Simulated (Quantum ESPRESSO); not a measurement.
GaP:

```
Ga P
1.0
     3.84172    0.00000    0.00000
    -1.92086    3.32703    0.00000
     0.00000    0.00000    6.33293
Ga P
2 2
Direct
  0.33333 0.66667 0.00005
  0.66667 0.33333 0.50005
  0.33333 0.66667 0.37395
  0.66667 0.33333 0.87395
```

Measurements of this composition are mostly on another form, of space group No. 216.

| Item | Value |
| --- | --- |
| Program | Quantum ESPRESSO 7.5 |
| Task | single point |
| Functional | PBE |
| Potentials or basis | SSSP 1.3 efficiency PBE |
| Cutoff | 952 eV |
| Density cutoff | 7619 eV |
| k mesh | 8 × 8 × 4 |
| Occupations | fermi-dirac, width 0.05 eV |
| Spin | no spin polarisation |

On this cell: pressure 2.4 GPa; largest force 0.003 eV/Å; band gap on the k mesh 1.37 eV, direct.

The same run follows on a disturbed copy (atoms moved at random, drawn with an rms of 0.05 Å):

```
Ga P
1.0
     3.84172    0.00000    0.00000
    -1.92086    3.32703    0.00000
     0.00000    0.00000    6.33293
Ga P
2 2
Direct
  0.34568 0.68471 0.00722
  0.67658 0.33581 0.49551
  0.33969 0.66649 0.37193
  0.67119 0.33124 0.87401
```

**Question.** What changes?

**Answer.** The energy moves by +11.6 meV/atom; pressure 2.5 GPa; largest force 0.953 eV/Å; band gap on the k mesh 1.24 eV, direct.

Forces on the atoms (eV/Å):
```
Ga   0.063 -0.654 -0.691
Ga  -0.086 -0.115  0.382
P    0.079  0.114  0.362
P   -0.055  0.654 -0.053
```

Stress tensor (GPa, compression positive):
```
 1.56  0.19 -0.01
 0.19  2.96 -0.87
-0.01 -0.87  3.10
```

A k mesh can miss the band edges.

Of two timed runs behind this (PBE single point; inputs of 4 atoms), the shorter took 2.4 min of wall time and the longer 9.6 min, on one thread of Arm Neoverse V1. Launch command of the longer: `OMP_NUM_THREADS=1 pw.x -in pw.in > pw.out`. The hosts were shared with other jobs, which can slow a run.
